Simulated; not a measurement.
CeScSi: relaxation

Launch command:

```bash
dft run input.yaml --threads 2 --pin off --max-ram 3584MiB --backend cpu --events-out ev --progress --plain --runs-dir out
```

The input file (plane waves):

```yaml
crystal:
  lattice:
    - [0.0, 4.289101, 0.0]
    - [4.289101, 0.0, 0.0]
    - [2.144551, 2.144551, -7.879164]
  atoms:
    - { symbol: Sc, position: [0.5, 0.0, 0.0] }
    - { symbol: Sc, position: [0.0, 0.5, 0.0] }
    - { symbol: Ce, position: [0.326, 0.326, 0.348] }
    - { symbol: Ce, position: [0.674, 0.674, 0.652] }
    - { symbol: Si, position: [0.124, 0.124, 0.752] }
    - { symbol: Si, position: [0.876, 0.876, 0.248] }
kpoints:
  mp_grid: { grid: [6, 6, 6], shift: [0, 0, 0] }
magnetization:
  spin_polarized: false
scf:
  occupations: { method: fermi_dirac }
  lower_state_search: "off"
hamiltonian:
  pseudopotentials: { kind: paw }
  xc: r2scan
basis:
  ecutwfc: 500
  fft_grid_basis: typed
relax:
  max_steps: 60
  f_tol: 0.03
output:
  forces: true
  stress: true
  eigenvalues: true
  bader: true
  populations: true
  elf: true
  write_potential: true
  volumetric_format: npy
  dos:
    e_range: [-12, 8]
    de: 0.05
    projected: { site_lists: { Ce: [Ce], Sc: [Sc], Si: [Si] } }
  write_density: true
checkpoint:
  read: saved_state
```

Origin of the cell: a database entry, scaled a little.

The smearing width isn't typed, so it takes its default of 0.1 eV.

The saved state is a converged single point of the same cell.

Steps:

```csv
step,ΔF (meV/atom),max force component (eV/Å),SCF iterations,step was
1,0.0,0.389,22,accepted
2,-2.8,0.259,11,accepted
3,-4.7,0.003,9,accepted
4,-4.7,0.003,5,accepted
```

Step 1, with forces in eV/Å:

```xyz
6
Lattice="0.000 4.289 0.000 4.289 0.000 0.000 2.145 2.145 -7.879" Properties=species:S:1:pos:R:3:forces:R:3 pbc="T T T" step=1
Sc    0.000    2.145    0.000    0.000    0.000    0.000
Sc    2.145    0.000    0.000    0.000    0.000    0.000
Ce    2.145    2.145   -2.742    0.000    0.000   -0.389
Ce    4.289    4.289   -5.137    0.000    0.000    0.389
Si    2.145    2.145   -5.925    0.000    0.000   -0.072
Si    4.289    4.289   -1.954    0.000    0.000    0.072
```

Step 2, with forces in eV/Å:

```xyz
6
Lattice="0.000 4.289 0.000 4.289 0.000 0.000 2.145 2.145 -7.879" Properties=species:S:1:pos:R:3:forces:R:3 pbc="T T T" step=2
Sc    0.000    2.145    0.000    0.000    0.000    0.000
Sc    2.145    0.000    0.000    0.000    0.000    0.000
Ce    2.145    2.145   -2.854    0.000    0.000    0.259
Ce    4.289    4.289   -5.025    0.000    0.000   -0.259
Si    2.145    2.145   -5.951    0.000    0.000    0.006
Si    4.289    4.289   -1.929    0.000    0.000   -0.006
```

Step 4, with forces in eV/Å:

```xyz
6
Lattice="0.000 4.289 0.000 4.289 0.000 0.000 2.145 2.145 -7.879" Properties=species:S:1:pos:R:3:forces:R:3 pbc="T T T" step=4
Sc    0.000    2.145    0.000    0.000    0.000    0.000
Sc    2.145    0.000    0.000    0.000    0.000    0.000
Ce    2.145    2.145   -2.811    0.000    0.000    0.001
Ce    4.289    4.289   -5.068    0.000    0.000   -0.001
Si    2.145    2.145   -5.944    0.000    0.000    0.003
Si    4.289    4.289   -1.935    0.000    0.000   -0.003
```

```yaml
Free_energy_lowered_by: 4.7 meV/atom
Final_pressure: -1.32 GPa
Relaxation_steps_listed: 4
Gap_on_the_mesh: none (metal)
```

Caveats: f shells without a U or exact exchange are poorly placed; no spin polarisation, so a magnetic state may lie lower; no spin-orbit coupling, though heavy elements are present; the SCF threshold is looser than advised for a stress; the relaxation held the start's symmetry, so the end may be a saddle point.

Time: 2.2 min on 2 threads of Arm Neoverse V1, with other jobs on the host, peak memory 0.9 GiB, from a saved density.
